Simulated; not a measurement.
# Vacancy hop by nudged elastic band: YAs

Input:

```yaml
crystal:
  lattice:
    - [0.0, 5.848284, 5.848284]
    - [5.848284, 0.0, 5.848284]
    - [5.848284, 5.848284, 0.0]
  atoms:
    - { symbol: "Y", position: [-0.00081956, -0.00302964, 0.0017091] }
    - { symbol: As, position: [0.24557703, 0.25180381, 0.25096144] }
    - { symbol: "Y", position: [-0.00207895, -0.00095832, 0.50183253] }
    - { symbol: As, position: [0.2522807, 0.25084417, 0.75038796] }
    - { symbol: "Y", position: [0.00317946, 0.49793435, 0.00108005] }
    - { symbol: As, position: [0.25173075, 0.75186493, 0.24702359] }
    - { symbol: "Y", position: [-0.00235186, 0.50026753, 0.49966714] }
    - { symbol: As, position: [0.25022713, 0.75218648, 0.74482138] }
    - { symbol: "Y", position: [0.50287277, -0.00381203, 0.00135749] }
    - { symbol: As, position: [0.75167107, 0.24988154, 0.25009942] }
    - { symbol: "Y", position: [0.50200847, -0.00391581, 0.49775346] }
    - { symbol: As, position: [0.75362593, 0.24515484, 0.75242143] }
    - { symbol: "Y", position: [0.50236976, 0.49201944, 0.00253363] }
    - { symbol: As, position: [0.74708861, 0.75179046, 0.24959667] }
    - { symbol: "Y", position: [0.50082492, 0.50397364, 0.49639385] }
kpoints:
  mp_grid: { grid: [2, 2, 2] }
magnetization:
  spin_polarized: false
scf:
  occupations: { method: gaussian, width: 0.1 }
hamiltonian:
  pseudopotentials: { kind: paw }
  xc: pbe
basis:
  ecutwfc: 420
neb:
  images: 5
  relax_end_points: true
  climbing: true
  f_tol: 0.05
  max_iterations: 40
  order_check: false
  final_atoms:
    - { symbol: "Y", position: [-0.00081956, -0.00302964, 0.0017091] }
    - { symbol: As, position: [0.24557703, 0.25180381, 0.25096144] }
    - { symbol: "Y", position: [-0.00207895, -0.00095832, 0.50183253] }
    - { symbol: As, position: [0.74532198, -0.24589848, 0.74984392] }
    - { symbol: "Y", position: [0.00317946, 0.49793435, 0.00108005] }
    - { symbol: As, position: [0.25173075, 0.75186493, 0.24702359] }
    - { symbol: "Y", position: [-0.00235186, 0.50026753, 0.49966714] }
    - { symbol: As, position: [0.25022713, 0.75218648, 0.74482138] }
    - { symbol: "Y", position: [0.50287277, -0.00381203, 0.00135749] }
    - { symbol: As, position: [0.75167107, 0.24988154, 0.25009942] }
    - { symbol: "Y", position: [0.50200847, -0.00391581, 0.49775346] }
    - { symbol: As, position: [0.75362593, 0.24515484, 0.75242143] }
    - { symbol: "Y", position: [0.50236976, 0.49201944, 0.00253363] }
    - { symbol: As, position: [0.74708861, 0.75179046, 0.24959667] }
    - { symbol: "Y", position: [0.50082492, 0.50397364, 0.49639385] }
```

Launch command:

```bash
dft run input.yaml --threads 4 --pin off --max-ram 8192MiB --backend cpu --events-out ev --progress --plain --runs-dir out
```

Origin of the cell: a database entry, scaled a little.

The cell is 2×2×2 cells of YAs with one As taken out; atom 4 (As) hops into the empty site, 4.09 Å away before the end points are relaxed. All atoms were shaken by about 0.02 Å first.

Output (shortened):

```
SCF iter   1: F=—  HF=-64803.687895 eV  Δρ=2.64e-3  dr2=9.41e-2
SCF iter   2: F=—  HF=-64803.668535 eV  Δρ=1.20e-3  dr2=1.72e-2
SCF iter   3: F=—  HF=-64803.665053 eV  Δρ=3.66e-4  dr2=7.77e-4
[… 2 lines left out …]
SCF iter   6: F=—  HF=-64803.665369 eV  Δρ=9.49e-6  dr2=6.84e-7
SCF iter   7: F=—  HF=-64803.665369 eV  Δρ=2.78e-6  dr2=1.13e-7
SCF iter   8: F=-64803.665369 eV  HF=-64803.665369 eV  Δρ=8.06e-7  dr2=4.24e-9
NEB iter   1: max|band force component| = 1.015e1 eV/Å  barrier→ = 8.8709 eV  barrier← = 8.8709 eV  Δτ_max = 0.2000 Å  (67 SCF iters)
NEB iter   2: max|band force component| = 4.399e0 eV/Å  barrier→ = 4.9274 eV  barrier← = 4.9274 eV  Δτ_max = 0.1880 Å  (52 SCF iters)
NEB iter   3: max|band force component| = 1.814e0 eV/Å  barrier→ = 3.4243 eV  barrier← = 3.4243 eV  Δτ_max = 0.0972 Å  (50 SCF iters)
NEB iter   4: max|band force component| = 2.971e-1 eV/Å  barrier→ = 3.1000 eV  barrier← = 3.1000 eV  CI = image 3  Δτ_max = 0.0230 Å  (38 SCF iters)
NEB iter   5: max|band force component| = 4.808e-2 eV/Å  barrier→ = 3.0829 eV  barrier← = 3.0829 eV  CI = image 3  Δτ_max = 0.0112 Å  (36 SCF iters)
NEB iter   6: max|band force component| = 5.956e-2 eV/Å  barrier→ = 3.0810 eV  barrier← = 3.0810 eV  CI = image 3  Δτ_max = 0.0056 Å  (6 SCF iters)
NEB iter   7: max|band force component| = 5.616e-2 eV/Å  barrier→ = 3.0805 eV  barrier← = 3.0805 eV  CI = image 3  Δτ_max = 0.0112 Å  (29 SCF iters)
NEB iter   8: max|band force component| = 3.945e-2 eV/Å  barrier→ = 3.0798 eV  barrier← = 3.0798 eV  CI = image 3  Δτ_max = 0.0224 Å  (28 SCF iters)
NEB iter   9: max|band force component| = 9.006e-2 eV/Å  barrier→ = 3.0787 eV  barrier← = 3.0787 eV  CI = image 3  Δτ_max = 0.0306 Å  (6 SCF iters)
NEB iter  10: max|band force component| = 1.136e-2 eV/Å  barrier→ = 3.0781 eV  barrier← = 3.0781 eV  CI = image 3  Δτ_max = 0.0000 Å  (30 SCF iters)
--- NEB band (7 images, 10 band iterations, 342 SCF iterations, 47 more in tests of the images' electronic states and relaxations of end points) ---
  forward barrier  = 3.078126 eV
  backward barrier = 3.078139 eV
  lagrangian_above_aufbau_ev (what the smearing adds, to first order; not taken off the barriers): saddle image -0.026676 eV, end points -0.025093 and -0.025095 eV
  climbing image's point = of an order that was not read
  energies are F+E_penalty+E_count in eV, relative to image 0
  image     s (Å)  Δ vs image 0  max|band force component| (eV/Å)
      0    0.0000      0.000000                                 —
      1    0.7472      0.795587                          6.904e-3
      2    1.4943      2.336900                          1.136e-2
  *   3    2.2415      3.078126                          6.716e-3
      4    2.9887      2.336900                          1.133e-2
      5    3.7358      0.795596                          6.909e-3
      6    4.4830     -0.000013                                 —
```

The converged band:

```
image  path over all atoms (Å)  ΔF (eV)  As x     y  z (Å)
    0                     0.00    0.000  5.84  5.85   2.92
    1                     0.75    0.796  5.41  6.28   2.92
    2                     1.49    2.337  4.91  6.78   2.93
    3                     2.24    3.078  4.38  7.31   2.93
    4                     2.99    2.337  3.85  7.85   2.93
    5                     3.74    0.796  3.35  8.34   2.92
    6                     4.48    0.000  2.92  8.77   2.92
```

Relaxed start, forces in eV/Å:

```xyz
15
Lattice="0.000 5.848 5.848 5.848 0.000 5.848 5.848 5.848 0.000" Properties=species:S:1:pos:R:3:forces:R:3 pbc="T T T" image=0
Y    -0.006    0.002   -0.002    0.000   -0.001    0.000
As    2.918    2.926    2.922    0.000    0.000    0.000
Y     2.918    2.926    0.032    0.000    0.000    0.006
As    5.842    5.850    2.922   -0.001    0.001    0.000
Y     2.918    0.037    2.922    0.001    0.006    0.000
As    5.842    2.926    5.846    0.000    0.000    0.000
Y     5.808    2.926    2.922   -0.006    0.000    0.000
As    8.766    5.851    5.846   -0.001    0.000    0.000
Y     0.028    2.926    2.922    0.006   -0.001    0.001
As    2.918    5.850    5.846    0.000    0.001   -0.001
Y     2.918    5.816    2.922    0.001   -0.006    0.001
As    5.842    8.775    5.846   -0.001    0.001   -0.001
Y     2.918    2.927    5.812    0.001   -0.001   -0.006
As    5.842    5.851    8.770   -0.001    0.000   -0.001
Y     5.842    5.851    5.846    0.001    0.000    0.000
```

Highest image (3), forces in eV/Å:

```xyz
15
Lattice="0.000 5.848 5.848 5.848 0.000 5.848 5.848 5.848 0.000" Properties=species:S:1:pos:R:3:forces:R:3 pbc="T T T" image=3
Y    -0.107    0.102    0.061    0.002   -0.002    0.000
As    3.077    2.767    2.920    0.001   -0.001   -0.002
Y     3.020    2.823   -0.070   -0.003    0.003    0.004
As    4.380    7.311    2.931    0.000    0.000   -0.007
Y     2.921    0.004    2.921   -0.002   -0.002    0.001
As    5.952    3.035    5.780    0.000    0.000   -0.004
Y     5.839    2.922    2.921    0.002    0.002    0.001
As    8.657    5.739    5.780    0.000    0.000   -0.004
Y     0.338    3.269    2.919   -0.003   -0.003    0.003
As    2.807    5.738    5.912    0.001    0.001    0.001
Y     2.574    5.505    2.919    0.003    0.003    0.003
As    5.953    8.884    5.912   -0.001   -0.001    0.001
Y     3.019    2.824    5.909   -0.002    0.002    0.000
As    5.684    6.007    8.769   -0.001    0.001   -0.002
Y     5.741    5.951    5.778    0.003   -0.003    0.004
```

Relaxed end, forces in eV/Å:

```xyz
15
Lattice="0.000 5.848 5.848 5.848 0.000 5.848 5.848 5.848 0.000" Properties=species:S:1:pos:R:3:forces:R:3 pbc="T T T" image=6
Y    -0.005   -0.001   -0.039    0.000    0.000    0.000
As    2.919    2.923    2.920    0.000    0.000    0.000
Y     2.919    2.924   -0.004    0.000    0.000    0.000
As    2.919    8.772    2.920    0.000    0.000    0.000
Y     2.954   -0.001    2.920    0.001    0.000    0.000
As    5.843    2.923    5.845    0.000    0.000    0.000
Y     5.843    2.889    2.920    0.000    0.000    0.000
As    8.767    5.848    5.845    0.000    0.000    0.000
Y    -0.005    2.958    2.920    0.000    0.000    0.000
As    2.919    5.848    5.845    0.000    0.000    0.000
Y     2.884    5.848    2.920    0.000    0.000    0.000
As    5.843    8.772    5.845    0.000    0.000    0.000
Y     2.919    2.924    5.844    0.000    0.000    0.000
As    5.843    5.848    8.769    0.000    0.000    0.000
Y     5.843    5.848    5.880    0.000    0.000    0.000
```

Barrier of this path: 3.08 eV forwards, 3.08 eV backwards, after 10 band iterations.

Caveats: no moments, though an odd count or open d shells may carry them; the k mesh is coarse if the cell is a metal; a small cell with a neutral vacancy and no spin, whose shape can make like sites unlike; the cell is held at a rescaled volume, and strain moves barriers; the hop was drawn among near neighbours and need not be the easiest path; few images and a loose tolerance, and neither the top nor the ends were tested for their order.

It ran for 4.8 min on 4 threads of Arm Neoverse V2, with other jobs on the host, peak memory 2.2 GiB, from the program's own first density.
